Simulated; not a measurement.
Input file of a DFT run on CrSb with the program:

```yaml
crystal:
  lattice:
    - [3.9457309891, 0.0, 0.0]
    - [-1.9728654945, 3.417103273, 0.0]
    - [0.0, 0.0, 5.7361343489]
  atoms:
    - { symbol: Cr, position: [0.0, 0.0, 0.0], spin: 2.85 }
    - { symbol: Cr, position: [0.0, 0.0, 0.5], spin: 2.85 }
    - { symbol: Sb, position: [0.3333333333, 0.6666666667, 0.25] }
    - { symbol: Sb, position: [0.6666666667, 0.3333333333, 0.75] }
basis:
  ecutwfc: 420
  ecutrho_ratio: 4
kpoints:
  mp_grid: { grid: [10, 10, 6] }
  band_path:
    path:
      - [[0.0, 0.0, 0.0], [0.5, 0.0, 0.0], [0.33333333, 0.33333333, 0.0], [0.0, 0.0, 0.0], [0.0, 0.0, 0.5], [0.5, 0.0, 0.5], [0.33333333, 0.33333333, 0.5], [0.0, 0.0, 0.5]]
      - [[0.5, 0.0, 0.5], [0.5, 0.0, 0.0]]
      - [[0.33333333, 0.33333333, 0.5], [0.33333333, 0.33333333, 0.0]]
    npoints: 14
hamiltonian:
  xc: pbesol
scf:
  occupations: { method: gaussian, width: 0.05 }
  lower_state_search: "off"
  n_extra_bands: 20
output:
  forces: true
  stress: true
  eigenvalues: true
  populations: true
  dos: { projected: true, de: 0.02, nscf_kmesh: { grid: [15, 15, 9] } }
  bader: false
magnetization:
  spin_polarized: true
checkpoint:
  read: start.run
```

The folder start.run holds the converged state of an earlier run on the same cell; the run starts from that state's density and uses only the symmetry operations that the state has.

The chain of runs began from a cell as deposited in COD, expanded in volume. The relaxation kept the space group but changed the cell's proportions, one axis by 6 % at equal volume, so the results may not describe the measured structure. The database's entry of this formula in the relaxed cell's space group, P6_3/mmc, has axes of 4.108 × 4.108 × 5.440 Å and 19.88 Å³/atom (1963), the relaxed one 3.946 × 3.946 × 5.736 Å and 19.34.

Problem. What will the run give?

Solution. Pressure 0.0 GPa, gap on the mesh zero (metallic), site spin moments Cr 2.59; Sb -0.12 μB (PBEsol, scalar-relativistic).

What the program printed, in part:

```
scf.n_extra_bands = 20 over 29 filled bands (N_el = 58.0): the run solves 49 bands
Pseudopotentials: kind: paw
Pseudopotential: Cr, paw, valence charge 14, recommended cutoff 420 eV (normal), Cr.paw
Pseudopotential: Sb, paw, valence charge 15, recommended cutoff 420 eV (normal), Sb.paw
Crystal: 4 atoms, lattice volume = 77.340 Å³
Basis set: ecut = 420 eV, 1531 PW (Γ), exchange–correlation on 54×54×80 points (8 copies of the dense FFT grid, shifted against one another)
Bands: 49, of which v1, the nominal top of the filled ones, is band 29 counted from 1 (28 counted from 0)
Symmetry: 24 space group operations
Space group: P63/mmc (ITA 194), of the structure as read, at distance tolerance 4.3e-5 Å
Magnetic group: BNS 194.263 (UNI 1493), of the structure as read, at distance tolerance 4.3e-5 Å
k-points: 56 of 600
Initial density: read from a saved state, or passed on in memory by an earlier SCF of this step, an earlier step, the calling program or the single point that the run made first
Starting moments: Σ|m| = 5.7 μB on 2 of 4 sites; this step starts from the density that it was given
Initial wavefunctions: pseudopotential atomic-orbital guess
Functional: x = pbesol(κ = 0.804, μ = 0.12346), c = pbesol(β = 0.046)
iter 1 solved again at ethr=1.30e-7 eV; its pass at ethr=3.10e-3 eV (dr2=7.52e-5 eV) is discarded
```

```
SCF iter   1: F=—  HF=-19513.946944 eV  |F-HF|=—  |Δ(HF+E_count)|=         —  Δρ=2.51e-7 (↑2.51e-7 ↓9.27e-8)  dr2=5.17e-11  dr2_m=9.57e-12  M=5.250 μB ∫|m|=5.987 μB  β_m=0.30  ethr=1.30e-7  ⟨swp⟩=5.8  Hψ=39284  notcnv=0  defer=6
SCF iter   2: F=-19513.946944 eV  HF=-19513.946944 eV  |F-HF|=3.64e-12  |Δ(HF+E_count)|=   1.05e-7  Δρ=7.51e-8 (↑7.51e-8 ↓2.83e-8)  dr2=6.66e-12  dr2_m=7.47e-13  M=5.250 μB ∫|m|=5.987 μB  ethr=1.00e-12  ⟨swp⟩=8.7  Hψ=21108  notcnv=0
```

```
SCF 1 converged in 2 iterations: F = -19513.946944 eV  dr2 = 6.66e-12
NSCF: frozen V_eff on 129 k-points
NSCF: frozen V_eff on 135 k-points
WARN: this result may not be the lowest state: it starts from a saved state, and a run that led to that state saw a lower one. See that run's warnings
SCF converged after 2 iterations
Magnetization: 5.2502 μB (31.6251 up, 26.3749 down)
Absolute magnetization: 5.9976 μB (∫|ρ↑−ρ↓|, with the PAW one-centre terms)
Per-site moments (μB) at R_I (Å): [(2.59098, 1.11039), (2.59098, 1.11039), (-0.12295, 1.11039), (-0.12295, 1.11039)]
Free energy (F): -19513.946944 eV
E sigma→0 (E₀):  -19513.945250 eV
Entropy (-TS):   -0.003388 eV (-0.847 meV/atom)
Fermi energy:    13.593960 eV
--- Forces (eV/Å), atoms counted from 1 ---
  atom   1  Cr     0.00000000     0.00000000     0.00000000
  atom   2  Cr     0.00000000     0.00000000     0.00000000
  atom   3  Sb     0.00000000     0.00000000     0.00000000
  atom   4  Sb     0.00000000     0.00000000     0.00000000
--- Stress (GPa, compression-positive) ---
       -0.022127       0.000000       0.000000
        0.000000      -0.022127       0.000000
        0.000000       0.000000       0.025597
  P = ⅓ Tr σ = -0.0062 GPa (-0.062 kbar)
--- Löwdin populations: 4 sites ---
  site symbol       q [e]    m [muB]
     0     Cr     13.7741     2.9037
     1     Cr     13.7741     2.9037
     2     Sb     15.1081    -0.2916
     3     Sb     15.1081    -0.2916
```

Total energies depend on the potentials used, so only differences within one code and one set of settings carry meaning.

Spin–orbit coupling, which matters for such heavy elements, is left out. The run wasn't fully tested for a lower electronic state. The program found that the saved state from which it went on wasn't the lowest. Site moments are of spin, integrated over atomic spheres. No antiparallel order was tried.

Run time: the run behind this (4 atoms in its input, 2 SCF iterations) took 19 s on 4 threads (processor not recorded). The program was a development build.
